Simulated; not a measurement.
A plane-wave DFT run (scalar-relativistic PAW potentials unless the input names others): input and command.

```yaml
crystal:
  lattice:
    - [0.0, 3.657, 3.657]
    - [3.657, 0.0, 3.657]
    - [3.657, 3.657, 0.0]
  atoms:
    - { symbol: Na, position: [0.2438474159, 0.2561525841, 0.2561525841] }
    - { symbol: Na, position: [0.75, 0.75, 0.75] }
    - { symbol: Te, position: [0.0, 0.0, 0.0] }
basis:
  ecutwfc: "40 Ry/bohr"
kpoints:
  mp_grid: { grid: [6, 6, 6] }
hamiltonian:
  xc: pbe
scf:
  occupations: { method: gaussian, width: 0.02 }
  max_iter: 60
output:
  forces: true
  eigenvalues: true
  stress: true
```

```bash
dft run input.yaml --threads 1 --pin off --max-ram 1331MiB --backend cpu --events-out ev --progress --plain --runs-dir out
```

Task: What is wrong with this input?

Result: The program refuses it, because of a cutoff in the wrong unit (basis.ecutwfc: 420 → "40 Ry/bohr"). With the sound run's settings it is accepted.

Abridged log:
```
Error: YAML parse error: error: line 11 column 12: unknown unit factor `Ry/bohr`
  --> <input>:11:12
   |
 9 |     - { symbol: Te, position: [0.0, 0.0, 0.0] }
10 | basis:
11 |   ecutwfc: "40 Ry/bohr"
   |            ^ unknown unit factor `Ry/bohr`
12 | kpoints:
13 |   mp_grid: { grid: [6, 6, 6] }
   |
```